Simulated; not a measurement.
# BP (F-43m): a single-point run

Wanted: a converged single-point run for BP (F-43m), and a check of what comes out. The structure is shown as the input types it.

Program: an electronic-structure code. Level of theory: DFT PBE, scalar-relativistic, plane waves, PAW. These are calculated values, not measurements.

### 1 The starting structure

The structure is cubic, space group F-43m (No. 216). Conventional cell: a = 4.548 Å, b = 4.548 Å, c = 4.548 Å, α = 90.00°, β = 90.00°, γ = 90.00°. B (site symmetry -43m) has 4 P at 1.97 Å in its first shell of neighbours. Around P (site symmetry -43m) lie 4 B at 1.97 Å.

Coordinates:

```xyz
2
Lattice="0.0000 2.2742 2.2742 2.2742 0.0000 2.2742 2.2742 2.2742 0.0000" Properties=species:S:1:pos:R:3 pbc="T T T"
B     0.0000    0.0000    0.0000
P     3.4113    3.4113    3.4113
```

### 2 Input and run

Contents of input.yaml:

```yaml
crystal:
  lattice:
    - [0.0, 2.2742113004, 2.2742113004]
    - [2.2742113004, 0.0, 2.2742113004]
    - [2.2742113004, 2.2742113004, 0.0]
  atoms:
    - { symbol: B, position: [0.0, 0.0, 0.0] }
    - { symbol: P, position: [0.75, 0.75, 0.75] }
basis:
  ecutwfc: 420
  ecutrho_ratio: 4
kpoints:
  mp_grid: { grid: [12, 12, 12] }
hamiltonian:
  xc: pbe
scf:
  occupations: { method: gaussian, width: 0.05 }
  max_iter: 60
output:
  forces: true
  stress: true
magnetization:
  spin_polarized: true
  initial_magnetization: 40
```

The run is started by

```console
$ dft run input.yaml --threads 4 --pin off --max-ram 7168MiB --backend cpu --events-out ev --progress --plain --runs-dir out
```

Q: Will this input give a usable result? If not, why, and what should change?

This run ends as converged, with warnings (seeded moment not kept). Its log warns: «the starting moments were not kept: the SCF closed with an absolute magnetisation of 3.5e-7 μB, where they sum to 40 μB in size (2 sites) ...»

In the input, magnetization.spin_polarized is true; magnetization.initial_magnetization is 40. A typed moment is only a start; here the run ends at the energy of the run without it (within 1 meV an atom), so the result stands.

No remedy is needed.

Time and hardware: one of the runs behind this, the PBE single point (2 atoms in its input), took 0.58 s (wall time) on 4 threads of Arm Neoverse V2, with a peak memory of 0.28 GiB. The host was shared with other jobs. The program was a development build.
